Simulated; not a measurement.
# AgCl (Chlorargyrite): the effect of functional

The system is AgCl (Chlorargyrite).

```xyz
2
Lattice="0.0000 2.6980 2.6980 2.6980 0.0000 2.6980 2.6980 2.6980 0.0000" Properties=species:S:1:pos:R:3 pbc="T T T"
Ag    0.0000    0.0000    0.0000
Cl    2.6980    2.6980    2.6980
```

The cell isn't the ideal one: volume scaled by 0.96.

Alike in all runs:

```yaml
Program: an electronic-structure code
Task: single point
Potentials_or_basis: all-electron LAPW, scalar-relativistic
Cutoff: 223 eV (chosen from the basis error)
Basis_error_allowed: 0.001 eV/atom
k_mesh: 8 × 8 × 8
Occupations: fermi-dirac, width 0.05 eV
Spin: no spin polarisation
```

Q: One run gave: gap on the mesh 1.49 eV; pressure 5.1 GPa. Which functional did it use?
A. LDA
B. PBEsol
C. r2SCAN

A: C.

| functional | gap on the mesh (eV) | pressure (GPa) |
| --- | --- | --- |
| LDA | 0.62 | -1.5 |
| PBEsol | 0.73 | 1.7 |
| r2SCAN | 1.49 | 5.1 |

A k mesh can miss the band edges.

Runs at the PBE level aren't shown here.

Wall-clock times with 2 atoms in the input: LDA single point, 9.2 s; PBEsol single point, 14 s; r2SCAN single point, 14 s. They ran on one thread of AMD EPYC 7R43 (Zen 3). Each time covers all that its run computed. The hosts were shared, so the times are rough. The program was a development build.
